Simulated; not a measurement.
Crystal: EuAl2Ge2.

```xyz
5
Lattice="4.2140 0.0000 0.0000 -2.1070 3.6494 0.0000 0.0000 0.0000 7.3200" Properties=species:S:1:pos:R:3 pbc="T T T"
Eu    0.0000    0.0000    0.0000
Ge    2.1070    1.2165    5.3553
Ge    0.0000    2.4330    1.9647
Al    2.1070    1.2165    2.6476
Al    0.0000    2.4330    4.6724
```

Program: an electronic-structure code. Alike in all runs: potentials or basis built-in PAW; spin collinear, ferromagnetic start; cell as given; k mesh 7 × 7 × 4. Hardware: 2 threads of AMD EPYC 9R45 96-Core Processor (Zen 5), on a shared host.

Problem. Order these runs on this cell by their wall time, lowest first.
A. task band structure; level BLYP; cutoff (eV) 420; smearing fermi-dirac 0.05 eV; points for each segment of the path 14
B. task band structure; level r2SCAN; cutoff (eV) 500; smearing fermi-dirac 0.05 eV; points for each segment of the path 14
C. task single point; level PBE; cutoff (eV) 420; smearing gaussian 0.012 eV

Solution. C (3.9 s), A (8.5 s), B (20 s).

Caveats: the magnetic or orbital state may not be the lowest (some runs).
